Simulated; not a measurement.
**K₂SnH₆O₆, one structure, two calculations**

Cell: a structure deposited in the COD, ions relaxed with PBE at fixed cell.

Space group R-3:H (No. 148); a = 6.5410, c = 12.8130 Å, γ = 120.00°.

```csv
site,Wyckoff,site symmetry,x,y,z
K,6c,3.,0.0000,0.0000,0.2896
Sn,3a,-3.,0.0000,0.0000,0.0000
H,18f,1,0.7701,0.6623,0.4711
O,18f,1,0.8740,0.6302,0.4265
```

One atom of each set is listed; the run and its k-mesh use a cell of 15 atoms with edges of 5.70, 5.70, 5.70 Å.

First run. Level of theory: DFT, PBE, plane waves and PAW, scalar-relativistic, 420 eV cutoff, Γ-centred 5×5×5 k-points, Fermi–Dirac smearing 0.02 eV.

```
site  V_zz (10²¹ V/m²)     η
   K             -0.75  0.00
  Sn             -2.81  0.00
   H              3.43  0.04
   O             10.32  0.93
```

Second run. The same atoms and settings, except that the cutoff is 350 eV.

Question: Given the first result, estimate the second.

Answer: 

| site | V_zz | η | change of V_zz |
| --- | --- | --- | --- |
| K | -0.75 | 0.00 | 0.00 |
| Sn | -2.82 | 0.00 | -0.01 |
| H | 3.42 | 0.04 | -0.01 |
| O | 10.21 | 0.92 | -0.11 |

The largest change of V_zz is on O, from 10.32 to 10.21. In per cent, |V_zz| changes by 0 on K, 0 on Sn, 0 on H, -1 on O (all sites that start above 0.5). Isomer shifts (Sn against SnO₂, from the density at the nucleus and a line fitted to measured compounds for each functional; the lines scatter by about 0.1 mm/s, so smaller changes between functionals mean little): Sn 0.11 → 0.11 mm/s.

Without spin–orbit coupling (the program notes it for Sn) the gradients can shift by some per cent, and by up to a factor of two, as the program warns. The entry's hydrogen positions were far off; the other atoms hardly move on relaxation.

Run times: of two timed runs behind this (inputs of 15 atoms), the shorter took 16 s of wall time and the longer 84 s, on one thread of Arm Neoverse V1. Launch command: `dft run input.yaml --threads 1 --pin off --max-ram 2560MiB --backend cpu --events-out ev --progress --plain --runs-dir out`. The hosts were shared, so the times are rough. The program was a development build.
